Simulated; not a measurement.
**Bands of RbCl**

```
Rb Cl
1.0
     3.74200    0.00000    0.00000
     0.00000    3.74200    0.00000
     0.00000    0.00000    3.74200
Rb Cl
1 1
Direct
  0.00000 0.00000 0.00000
  0.50000 0.50000 0.50000
```

Atoms are numbered in the order listed.

Conventional cell: a = 3.742 Å, b = 3.742 Å, c = 3.742 Å, α = 90.00°, β = 90.00°, γ = 90.00°. Around Rb (atom 1) lie 8 Cl at 3.24 Å. Around Cl (atom 2) lie 8 Rb at 3.24 Å.

The geometry is COD entry 1011313, unchecked; take it as a test cell.

Theory: DFT, PBE, all-electron LAPW, Dirac equation with spin-orbit coupling.

Settings: a Γ-centred 7×7×7 k mesh, Fermi–Dirac smearing of 0.02 eV, basis error target 0.25 meV/atom, no spin polarisation.

Points in fractions of the reciprocal vectors of this cell: Γ (0, 0, 0), X (0, 0.5, 0), M (0.5, 0.5, 0), R (0.5, 0.5, 0.5). The path runs Γ–X–M–Γ–R–X–R–M. Energies are in eV from the top of the valence band; (×n) counts levels within 4 meV of each other, which need not be degenerate by symmetry.

Question: List the levels at Γ between -20 and 9 eV.

Answer: -12.64 (×2), -8.77 (×2), -7.89 (×4), -0.17 (×2), -0.01 (×4), 5.75 (×2), 6.08 (×4).

Question: List the levels at R between -20 and 9 eV.

Answer: -12.19 (×2), -9.21 (×2), -8.37 (×4), -1.66 (×2), -1.56 (×4).

Question: List the levels at M between -20 and 9 eV.

Answer: -12.37 (×2), -9.26 (×2), -8.62 (×2), -7.86 (×2), -0.92 (×2), -0.91 (×2), 0.00 (×2), 6.34 (×2), 7.14 (×2), 9.00 (×2).

Question: What is the band gap?

Answer: 5.75 eV.

Kohn–Sham gaps of semilocal functionals usually fall short of measured ones.

Run time: the run behind this (2 atoms in its input) took 26 s on one thread of Intel Xeon 6975P-C (Granite Rapids), with a peak memory of 0.49 GiB. Command: `dft run input.yaml --threads 1 --pin off --max-ram 2048MiB --backend cpu --events-out ev --progress --plain --runs-dir out`. The host was shared with other jobs. The program was a development build.
